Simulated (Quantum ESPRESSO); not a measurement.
Crystal: ZrH.

```xyz
4
Lattice="0.0000 -3.2878 0.0000 1.6439 -1.6439 -2.5044 4.9317 -1.6439 2.5044" Properties=species:S:1:pos:R:3 pbc="T T T"
Zr    2.9713   -3.3178    0.1676
Zr    0.1048   -0.1094    0.0134
H     3.2642   -1.4670    1.1920
H     1.8793   -3.3253   -1.3731
```

The cell comes from a database or a generator and needn't be the stable form of this composition.

Base run:

* Program: Quantum ESPRESSO 7.5
* Functional: PBE
* Potentials or basis: SSSP 1.3 efficiency PBE
* Cutoff: 816 eV
* Density cutoff: 6531 eV
* k mesh: 9 × 9 × 5
* Occupations: fermi-dirac, width 0.05 eV
* Spin: no spin polarisation

Its results: band gap on the k mesh none (metal or under the smearing width); pressure 3.0 GPa; largest force 2.539 eV/Å.

**Question.** The run is repeated on the same cell with these changes: functional from PBE to LDA; potentials or basis from SSSP 1.3 efficiency PBE to GBRV 1.5 LDA; cutoff from 816 eV to 612 eV; density cutoff from 6531 eV to 4898 eV. What comes out?

**Answer.** Band gap on the k mesh none (metal or under the smearing width); pressure -2.8 GPa; largest force 2.407 eV/Å.

Caveats: forces of over 1 eV/Å show positions far from the minimum, so gaps and moduli don't describe the material at rest.

Wall-clock times with 4 atoms in the input: LDA single point, 3.4 min; PBE single point, 5.4 min. They ran on one thread of AMD EPYC 7R43 (Zen 3). Launch command: `OMP_NUM_THREADS=1 pw.x -in pw.in > pw.out`. This isn't a like-for-like benchmark. The hosts were shared with other jobs, which can slow a run.
